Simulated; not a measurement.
The system is TlBiTe2.

```
Bi Tl Te
1.0
     2.26333    1.30673    7.70588
    -2.26333    1.30673    7.70588
     0.00000   -2.61347    7.70588
Bi Tl Te
1 1 2
Direct
  0.50000 0.50000 0.50000
  0.00000 0.00000 0.00000
  0.25000 0.25000 0.25000
  0.75000 0.75000 0.75000
```

Base run:

```yaml
Program: an electronic-structure code
Functional: PBE0
Potentials_or_basis: built-in PAW
Cutoff: "420 eV (not typed: the program's choice for these potentials)"
k_mesh: 6 × 6 × 6
Occupations: fermi-dirac, width 0.05 eV
Spin: no spin polarisation
```

Its results: band gap on the k mesh 0.93 eV, indirect (least direct gap 1.03 eV); pressure -0.4 GPa; largest force 1.075 eV/Å.

Q: The run is repeated on the same cell with these changes: functional from PBE0 to HSE06. What comes out?

A: Band gap on the k mesh 0.45 eV, indirect (least direct gap 0.56 eV); pressure -0.5 GPa; largest force 1.028 eV/Å.

Caveats: spin-orbit coupling is left out, which as a rule narrows the gap of such compounds by several tenths of an eV; the cell's inner coordinates are idealised or old, which leaves forces on the atoms; the PAW data sets come from PBE, with cores solved anew for the run's functional, which leaves a small shift of forces and pressure; the thresholds are loose for stress.

Wall time of the runs with 4 atoms in the input: PBE0 single point, 76 s; HSE06 band structure, 5 min. They ran on one NVIDIA H100 GPU, with 2 threads of AMD EPYC 7R13 (Zen 3). This isn't a like-for-like benchmark. The hosts were shared with other jobs. The program was a development build.
